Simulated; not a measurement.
## MnRh under changes of volume

One of the cells (14.103 Å³/atom); the others are scaled copies at fixed shape and fractional positions:

```
Rh Mn
1.0
     3.04400    0.00000    0.00000
     0.00000    3.04400    0.00000
     0.00000    0.00000    3.04400
Rh Mn
1 1
Direct
  0.50000 0.50000 0.50000
  0.00000 0.00000 0.00000
```

```yaml
Program: an electronic-structure code
Functional: LDA
Potentials_or_basis: built-in PAW
Cutoff: "420 eV (not typed: the program's choice for these potentials)"
k_mesh: 9 × 9 × 9
Occupations: fermi-dirac, width 0.05 eV
Spin: collinear spin, ferromagnetic start
Starting_moments: "[0.6, 4.0] μB"
```

```tsv
volume (Å³/atom)	energy over the lowest point (meV/atom)	pressure (GPa)	moment (μB per cell)
13.257	0.00	-6.2	3.97
13.539	14.53	-10.0	4.02
13.821	35.08	-13.4	4.05
14.103	61.39	-16.5	4.07
14.385	92.91	-19.2	4.08
14.667	128.93	-21.6	4.09
14.949	?	?	?
```

Q: What does the run at 14.949 Å³/atom give?

A: Energy over the lowest point 168.88 meV/atom; pressure -23.7 GPa; moment 4.10 μB per cell.

Worked out: A Birch-Murnaghan fit of order 3 (a polynomial in V^(-2/3)) to the other rows has no minimum within the range. It gives 169.30 meV/atom at 14.949 Å³/atom, against the run's 168.88, and -dE/dV = -24.1 GPa, against -23.7. A parabola through the other rows of the moment, of slope -0.0431 μB per Å³/atom there, extrapolates to 4.08 μB, against the run's 4.10.

Energies are extrapolated to zero smearing.

Caveats: the PAW data sets come from PBE, with cores solved anew for the run's functional, which leaves a small shift of forces and pressure.

Time and hardware: 7 timed runs behind this (LDA single point; inputs of 2 atoms) needed 3.8 to 5.9 s of wall time each (median 4.8 s), on one thread of Intel Xeon at 2.3 GHz. Launch command: `dft run input.yaml --threads 1 --pin off --max-ram 3584MiB --backend cpu --events-out ev --progress --plain --runs-dir out`. The hosts were shared, and the program was a development build.
